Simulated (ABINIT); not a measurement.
TaRu:

```
Ta Ru
1.0
     3.18700    0.00000    0.00000
     0.00000    3.18700    0.00000
     0.00000    0.00000    3.18700
Ta Ru
1 1
Direct
  0.50000 0.50000 0.50000
  0.00000 0.00000 0.00000
```

Base run:

| Quantity | Value |
| --- | --- |
| Program | ABINIT 10.8.3 (patched build) |
| Functional | BLYP |
| Potentials or basis | JTH PAW PBE v2.0 |
| Cutoff | 626 eV |
| k mesh | 8 × 8 × 8 |
| Occupations | fermi-dirac, width 0.05 eV |
| Spin | no spin polarisation |

Its results: band gap on the k mesh none (metal or under the smearing width); pressure 6.3 GPa.

Problem. After a change of settings the same cell gave: band gap on the k mesh none (metal or under the smearing width); pressure -10.7 GPa. Which change was it?
A. functional from BLYP to SCAN
B. functional from BLYP to r2SCAN
C. functional from BLYP to PBEsol
D. functional from BLYP to LDA

Solution. C.

PBEsol binds more tightly than BLYP, so the same cell stands under less pressure.

Caveats: the PAW data sets were made with another functional, which shifts forces and pressure a little; spin-orbit coupling is left out, which moves the levels of the heavy elements.

Run times: 6 timed runs behind this (inputs of 2 atoms) took 56 s to 3.6 min of wall time each (median 68 s), on one thread of Arm Neoverse V1. Among them: LDA band structure, 56 s; BLYP band structure, 63 s; r2SCAN band structure, 3.5 min; SCAN band structure, 3.6 min. Each time covers all that its run computed. The hosts were shared with other jobs, which can slow a run.
